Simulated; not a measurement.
All numbers below come from an electronic-structure code, DFT PBE, scalar-relativistic, plane waves, PAW. All cells share a 420 eV cutoff and Γ-centred k meshes spaced at most about 0.3 Å⁻¹ (about 0.25 or finer for metals, 2π included). No spin polarisation in the final relaxations.

All energies are static (0 K, no zero-point motion).

Compare these two cells of In2Cu, each relaxed at this level.

A. Space group Immm (No. 71), orthorhombic, a = 3.839 Å, b = 4.099 Å, c = 8.155 Å. In is surrounded by 1 Cu at 2.68 Å, 1 In at 2.79 Å, 4 In at 3.09 Å and 4 Cu at 3.13 Å; Cu is surrounded by 2 In at 2.68 Å and 8 In at 3.13 Å.

B. Space group I4/mcm (No. 140), tetragonal, a = 7.195 Å, c = 5.106 Å. In is surrounded by 2 Cu at 2.72 Å; around Cu lie 2 Cu at 2.55 Å and 4 In at 2.72 Å.

Question: Which form is favoured at zero pressure, and by what margin per atom?

Answer: B is lower, by 48 meV/atom. A has space group Immm (No. 71), 21.4 Å³/atom and no gap on its mesh; B has space group I4/mcm (No. 140), 22.0 Å³/atom and no gap. Counting all near atoms (those within 1.25 times the shortest distance at each site; a plus sign parts nearer from farther groups), A has In 2+8, Cu 2+8 and B has In 2+7, Cu 6. Even the lower one lies +0.13 eV/atom against the reference forms of the elements (uncorrected), so neither is stable at this level. Origin: A was invented; B is a Materials Project cell, relaxed.

Cells relaxed within their symmetry can be saddle points.

Of two of the runs behind this (PBE cell relaxation; inputs of 3 to 6 atoms), the shorter took 2.9 min of wall time and the longer 7.5 min, on one thread of Arm Neoverse V2. Launch command: `dft run input.yaml --threads 1 --pin off --max-ram 2560MiB --backend cpu --events-out ev --progress --plain --runs-dir out`. The hosts were shared with other jobs. The program was a development build.
